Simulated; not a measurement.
The system is BaTiO3.

```
Ba Ti O
1.0
     2.82737    1.63238    2.31839
    -2.82737    1.63238    2.31839
     0.00000   -3.26476    2.31839
Ba Ti O
1 1 3
Direct
  0.00000 0.00000 0.00000
  0.48450 0.48450 0.48450
  0.50860 0.01750 0.50860
  0.01750 0.50860 0.50860
  0.50860 0.50860 0.01750
```

Base run:

```yaml
Program: an electronic-structure code
Functional: r2SCAN
Potentials_or_basis: all-electron LAPW, scalar-relativistic
Cutoff: 408 eV
Density_cutoff: 1630 eV
Basis_error_allowed: 0.002 eV/atom
k_mesh: 7 × 7 × 7
Occupations: fermi-dirac, width 0.05 eV
Spin: no spin polarisation
```

Its results: band gap on the k mesh 2.85 eV, indirect (least direct gap 3.16 eV); pressure 1.8 GPa; largest force 0.133 eV/Å.

Question: The run is repeated on the same cell with these changes: functional from r2SCAN to LDA. What comes out?

Answer: Band gap on the k mesh 2.41 eV, indirect (least direct gap 2.70 eV); pressure -5.9 GPa; largest force 0.162 eV/Å.

r2SCAN gives the wider gap, since meta-GGAs in the generalised Kohn-Sham scheme recover part of the derivative discontinuity.

Caveats: spin-orbit coupling is left out, which moves the levels of the heavy elements.

A k mesh can miss the band edges.

Not every run made on this cell is shown here.

Wall time of the runs with 5 atoms in the input: LDA band structure, 40 s; r2SCAN band structure, 41 s. They ran on 4 threads of Arm Neoverse V1. Launch command: `dft run input.yaml --threads 4 --pin off --max-ram 12288MiB --backend cpu --events-out ev --progress --plain --runs-dir out`. Each time covers all that its run computed. The hosts were shared, so the times are rough. The program was a development build.
